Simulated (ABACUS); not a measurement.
ZrSiO4 (Zircon):

```
Zr Si O
1.0
    -3.30350    3.30350    2.99100
     3.30350   -3.30350    2.99100
     3.30350    3.30350   -2.99100
Zr Si O
2 2 8
Cartesian
  0.0000 0.0000 0.0000
  0.0000 3.3035 1.4955
  0.0000 0.0000 2.9910
  3.3035 0.0000 1.4955
  2.0885 3.3035 1.0750
  3.3035 -1.2150 2.5705
  1.2150 0.0000 4.0660
  3.3035 1.2150 2.5705
  2.0885 0.0000 0.4205
  0.0000 1.2150 1.9160
  4.5185 0.0000 0.4205
  3.3035 2.0885 -1.0750
```

```yaml
Program: ABACUS 3.10.1
Task: single point
Functional: PBE
Potentials_or_basis: PseudoDojo NC SR 0.4.1 PBE standard
Cutoff: 1361 eV
Density_cutoff: 5442 eV
Basis: DZP LCAO (the cutoffs set its grid)
k_mesh: 6 × 6 × 6
Occupations: fermi-dirac, width 0.05 eV
Spin: no spin polarisation
```

On this cell: pressure 8.1 GPa; largest force 0.820 eV/Å; band gap on the k mesh 4.57 eV, indirect (least direct gap 4.80 eV).

The same run follows on a disturbed copy (atoms moved at random, drawn with an rms of 0.05 Å):

```
Zr Si O
1.0
    -3.30350    3.30350    2.99100
     3.30350   -3.30350    2.99100
     3.30350    3.30350   -2.99100
Zr Si O
2 2 8
Direct
  0.99566 0.99453 0.99486
  0.73653 0.24579 0.49790
  0.49394 0.49507 0.00085
  0.24482 0.74850 0.50570
  0.68408 0.49568 0.81706
  0.24707 0.93549 0.31940
  0.67973 0.86437 0.18450
  0.63167 0.93568 0.70006
  0.07510 0.38991 0.32499
  0.50851 0.32425 0.19213
  0.06089 0.75163 0.69304
  0.14529 0.33006 0.82989
```

Q: What does the disturbed cell give?

A: The energy moves by +29.7 meV/atom; pressure 8.1 GPa; largest force 3.317 eV/Å; band gap on the k mesh 4.64 eV, indirect (least direct gap 4.92 eV).

Forces in eV/Å, atoms in the order of the input:
```
Zr   1.192  0.707  0.034
Zr  -0.551  0.975  0.628
Si  -0.072  1.421  2.641
Si   0.449  0.818  1.453
O    0.549  0.069 -0.711
O    0.119  0.956 -0.607
O    0.222  0.137  0.125
O    0.176 -2.842 -1.283
O   -0.611 -0.024 -0.750
O   -0.199  0.376 -0.468
O   -1.066  0.037  0.948
O   -0.207 -2.631 -2.010
```

Stress tensor (GPa, compression positive):
```
 6.75 -0.04  1.33
-0.04  8.37  1.04
 1.33  1.04  9.07
```

Caveats: the atomic orbitals were generated for these runs and aren't a published set; the basis of atomic orbitals isn't converged, which shifts pressures, moduli and gaps.

A k mesh can miss the band edges.

Of two timed runs behind this (PBE single point; inputs of 12 atoms), the shorter needed 18 s of wall time and the longer 34 s, on 4 MPI ranks of Intel Xeon 6975P-C (Granite Rapids). Launch command: `OMP_NUM_THREADS=1 mpirun -np 4 abacus > log`. The hosts were shared, so the times are rough.
